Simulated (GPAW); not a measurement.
Ag: equation of state with PBEsol

The system is Ag.

```xyz
1
Lattice="-1.6557 1.6557 1.6557 1.6557 -1.6557 1.6557 1.6557 1.6557 -1.6557" Properties=species:S:1:pos:R:3 pbc="T T T"
Ag    0.0000    0.0000    0.0000
```

This isn't the form of Ag at room conditions, which is fcc.

```json
{
  "Program": "GPAW 26.7.0",
  "Task": "equation of state",
  "Functional": "PBEsol",
  "Potentials or basis": "PAW data sets generated in the run's folder for this functional",
  "Cutoff": "600 eV",
  "Basis": "pw",
  "k mesh": "11 × 11 × 11",
  "Occupations": "fermi-dirac, width 0.05 eV",
  "Spin": "no spin polarisation",
  "Maxiter": "150",
  "Eos scales": "[0.94, 0.96, 0.98, 1.0, 1.02, 1.04, 1.06]"
}
```

```yaml
Equilibrium_volume: "16.79 Å³/atom (rough: see the caveat)"
Bulk_modulus: 116 GPa (rough)
```

Energy against volume, from the lowest point:
```
volume (Å³/atom)  energy (meV/atom)
          17.065               0.00
          17.428               6.44
          17.791              17.55
          18.154              32.24
          18.517              50.23
          18.880              71.06
          19.243              94.32
```

Wall time 73 s on 1 thread of Arm Neoverse V2 (shared host), peak memory 0.2 GiB.

Caveat: the minimum lies near or beyond the end of the volumes run.
